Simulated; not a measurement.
## All-electron card of CrCl₂

```xyz
6
Lattice="5.9740 0.0000 0.0000 0.0000 6.6240 0.0000 0.0000 0.0000 3.4880" Properties=species:S:1:pos:R:3 pbc="T T T"
Cr    0.0000    0.0000    0.0000
Cr    2.9870    3.3120    1.7440
Cl    1.6608    2.3979    0.0000
Cl    4.3132    4.2261    0.0000
Cl    4.6478    0.9141    1.7440
Cl    1.3262    5.7099    1.7440
```

Atoms are numbered in the order listed.

Conventional cell: a = 5.974 Å, b = 6.624 Å, c = 3.488 Å, α = 90.00°, β = 90.00°, γ = 90.00°. Cr (atom 1) is surrounded by 4 Cl at 2.37 Å. Cl (atom 3) has 2 Cr at 2.37 Å as nearest neighbours.

The cell is COD entry 9009085, as deposited and not checked against the literature; nothing was relaxed.

Semilocal functionals without U often leave such compounds metallic or with too small a gap, and the real magnetic order may differ.

Runs of this kind can end on a higher state of the open shell or of the magnetic order, so this needn't be the ground state of the method.

Levels of theory: DFT, PBE, all-electron LAPW, scalar-relativistic; DFT, PBE, PAW with the program's default frozen-core files, scalar-relativistic; DFT, PBE, all-electron PAW with datasets made for the crystal, scalar-relativistic.

For LAPW: a Γ-centred 5×5×9 k mesh, Fermi–Dirac smearing of 0.08 eV, basis error target 0.5 meV/atom, spin-polarised from start moments Cr1 3, Cr2 3 μB. PAW takes a cutoff of 420 eV at this cell. The crystal-made all-electron datasets (AE datasets) take a cutoff of 280 eV at this cell. The runs share mesh, smearing and spin set-up. Values come from LAPW unless marked.

```json
{
  "Pressure at this cell": "1.35 GPa",
  "Band gap": "0.61 eV",
  "Stress xx, yy, zz (compression positive)": "1.53, 1.32, 1.20 GPa",
  "Largest force": "0.085 eV/Å on Cl3",
  "Moment of the cell": "8.00 μB",
  "Moments in the spheres": "Cr1 3.66, Cl3 0.01 μB",
  "Smallest direct gap on the path": "0.80 eV",
  "Löwdin charges (with 0.26 e of the cell spilling out of the atomic basis, so their sizes and signs hang on that basis)": "Cr1 0.83, Cl3 -0.35 e",
  "Bader charges (from the PAW run)": "Cr1 +1.29, Cl3 -0.64 e",
  "Field gradients Vzz (crystal-made datasets)": "Cr1 -2.24 (η = 0.38), Cl3 -10.70 (η = 0.01) in 10²¹ V/m²",
  "Contact hyperfine fields (crystal-made datasets)": "Cr1 -8.6, Cl3 6.1 T, core polarisation included, positive along the moment of the spin-up electrons",
  "Volume per atom": "23.00 Å³"
}
```

Time and hardware: 3 timed runs behind this (inputs of 6 atoms) took 32 s to 2.1 min of wall time each, on 2 threads (processor not recorded). The program was a development build.
